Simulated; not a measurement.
# A series in volume scale on TaN

All results are calculated. Periodic Kohn-Sham DFT of a crystal at fixed atoms, scaled to volume_scale times the given cell; pressure positive in compression, energy less spherical unpolarised free atoms, largest_vzz the field gradient of largest size among the nuclei.

The cell before it is scaled or strained (space group P6_3mc, No. 186):
```
cell vectors (Å)
   3.0500     0.0000     0.0000
  -1.5250     2.6414     0.0000
   0.0000     0.0000     4.9400
atoms (fractions of the cell vectors)
Ta  0.33333  0.66667  0.00000
Ta  0.66667  0.33333  0.50000
N   0.33333  0.66667  0.38500
N   0.66667  0.33333  0.88500
```

Settings of every row: method frozen-core PAW; functional PBEsol; relativity scalar; k mesh 9x9x5; filling fermi-dirac; smearing width 0.01 eV; wave cutoff 420 eV; paw set soft_2.

Atom start moment: 0 on all atoms.

Limits: PAW files made with PBE; all rows lie far from zero pressure; cell far from its zero-pressure volume; field gradient without spin-orbit coupling on heavy atoms; no gap: field gradients move with the k mesh; no spin-orbit coupling on heavy atoms.

```
row  volume scale  V (Å³/atom)  pressure (GPa)  largest V_zz (1e21 V/m^2)
  1          0.94        9.353         174.616                     13.422
  2          0.96        9.552         157.045                     13.199
  3          0.98        9.751         140.928                     12.978
  4          0.99         9.85          133.37                     12.868
  5             1        9.949               ?                          ?
  6          1.01       10.049         119.178                     12.683
  7          1.02       10.148         112.518                     12.598
  8          1.04       10.347         100.013                     12.423
  9          1.06       10.546          88.516                     12.215
```

Question: what pressure should row 5 give?

Worked fit of pressure. Take u = (V_r/V)^(2/3) − 1 with V_r = 9.9495 Å³ an atom, which is twice the finite (Eulerian) strain; such expansions in the strain, on which the Birch-Murnaghan equation of state is built, carry the rest volume and the bulk modulus. The shown rows have u = 0.04208, 0.02755, 0.01353, 0.00672, -0.00661, -0.01308, -0.02578, -0.03807. Least squares give pressure = 126.1223 + 1065.961 × u + 2053.91 × u² GPa; a straight line predicts inner rows, each left out in turn, worse (root mean square 1 against 0.012 GPa). The rows lie off it by 0.001, -0.003, 0.007, -0.008, 0.012, -0.013, 0.006, -0.002 (root mean square 0.0077 GPa). The withheld row has u = 3e-05, so the fit gives 126.1223 + 1065.961 × (3e-05) + 2053.91 × (3e-05)² = 126.154 GPa.

The calculation gave 126.125 GPa. The fit lies 0.029 GPa (0.034 % of the column's range) above it; its largest miss of a shown row is 0.013 GPa.

The other values of row 5: largest V_zz 12.774 1e21 V/m^2.

Timing: 9 timed runs behind this (inputs of 4 atoms) needed 2.6 to 94 s of wall time each (median 2.6 s), on one thread of Intel Xeon 6975P-C (Granite Rapids) or Intel Xeon Platinum 8375C (Ice Lake). Launch command: `dft run input.yaml --threads 1 --pin off --max-ram 6144MiB --backend cpu --events-out ev --progress --plain --runs-dir out`. The hosts were shared, and the program was a development build.
